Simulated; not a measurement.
## MoH2Cl2O3, one structure, two calculations

Cell: a Materials Project structure (computed, not necessarily an observed phase), taken as it stands.

```cif
data_MoH2Cl2O3
_symmetry_space_group_name_H-M 'Pmn2_1'
_symmetry_Int_Tables_number 31
_cell_length_a 9.2640
_cell_length_b 3.9299
_cell_length_c 7.8900
_cell_angle_alpha 90.000
_cell_angle_beta 90.000
_cell_angle_gamma 90.000
loop_
_atom_site_label
_atom_site_type_symbol
_atom_site_symmetry_multiplicity
_atom_site_Wyckoff_symbol
_atom_site_fract_x
_atom_site_fract_y
_atom_site_fract_z
H H 4 b 0.5849 0.8428 0.4526
Mo Mo 2 a 0.5000 0.6618 0.7949
Cl Cl 4 b 0.7464 0.7499 0.7362
O11 O 2 a 0.5000 0.7243 0.4956
O13 O 2 a 0.5000 0.6996 0.0098
O15 O 2 a 0.5000 0.2149 0.7648
```

One atom of each set is listed.

First run. Level of theory: DFT, PBE, plane waves and PAW, scalar-relativistic, 420 eV cutoff, Γ-centred 3×6×3 k-points, Fermi–Dirac smearing 0.02 eV.

```
site  V_zz (10²¹ V/m²)     η
   H              4.00  0.11
  Mo              6.70  0.97
  Cl             15.33  0.08
 O11            -14.65  0.73
 O13              5.41  0.38
 O15             -5.90  0.40
```

Second run. The same atoms and settings, except that the functional is r2SCAN and the cutoff is 500 eV.

Problem. What does the second run give?

Solution. 

```csv
site,V_zz,η,change of V_zz
H,3.90,0.12,-0.10
Mo,-6.62,0.98,–
Cl,15.16,0.06,-0.17
O11,-15.06,0.72,-0.41
O13,5.43,0.29,+0.02
O15,-6.11,0.37,-0.21
```

The largest change of V_zz along a kept axis is on O11, from -14.65 to -15.06. In per cent, |V_zz| changes by -2 on H, -1 on Cl, 0 to +3 on O (all sites that start above 0.5, bar those whose gradient vanishes or changes sign or whose main axis turns by over 40°). On Mo the largest principal value lies along another axis in the second run, so the two V_zz can't be compared directly.

Without spin–orbit coupling (the program notes it for Mo) the gradients can shift by some per cent, and by up to a factor of two, as the program warns. The lattice is static: at room temperature water may turn and average the couplings of its hydrogen.
For the first run: The largest force is 1.0 eV/Å, so the atoms aren't at the calculated equilibrium and relaxing them would move these values.
For the second run: At this cell the principal stresses reach 5 GPa in size with r2SCAN, which can matter for small gradients. The largest force is 1.8 eV/Å, so the atoms aren't at the calculated equilibrium and relaxing them would move these values.

Cost: of two timed runs behind this (inputs of 16 atoms), the shorter took 32 s of wall time and the longer 82 s, on one thread of Arm Neoverse V2. Launch command: `dft run input.yaml --threads 1 --pin off --max-ram 2560MiB --backend cpu --events-out ev --progress --plain --runs-dir out`. The hosts were shared with other jobs. The program was a development build.
